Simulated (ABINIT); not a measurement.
Crystal: WC.

```xyz
2
Lattice="0.0000 2.1927 2.1927 2.1927 0.0000 2.1927 2.1927 2.1927 0.0000" Properties=species:S:1:pos:R:3 pbc="T T T"
W    -0.0044   -0.0321   -0.0488
C     2.1767    2.2019    2.2440
```

The cell comes from a database or a generator and needn't be the stable form of this composition.

The cell isn't the ideal one: atoms moved at random, drawn with an rms of 0.05 Å.

Base run:

| Item | Value |
| --- | --- |
| Program | ABINIT 10.8.3 (patched build) |
| Functional | PBEsol |
| Potentials or basis | PseudoDojo NC SR PBEsol v0.4.1 standard |
| Cutoff | 1116 eV |
| k mesh | 10 × 10 × 10 |
| Occupations | fermi-dirac, width 0.05 eV |
| Spin | no spin polarisation |

Its results: band gap on the k mesh none (metal or under the smearing width); pressure -7.9 GPa; largest force 0.713 eV/Å.

Task: The run is repeated on the same cell with these changes: functional from PBEsol to PBE; potentials or basis from PseudoDojo NC SR PBEsol v0.4.1 standard to JTH PAW PBE v2.0; cutoff from 1116 eV to 517 eV. What comes out?

Result: Band gap on the k mesh none (metal or under the smearing width); pressure 1.0 GPa; largest force 0.743 eV/Å.

Wall times with 2 atoms in the input: PBE single point, 1.9 min; PBEsol single point, 6 min. They ran on one thread of Arm Neoverse V2. Launch command: `abinit run.abi > log 2>&1`. The times give a sense of scale, and aren't a controlled comparison. The hosts were shared with other jobs, which can slow a run.
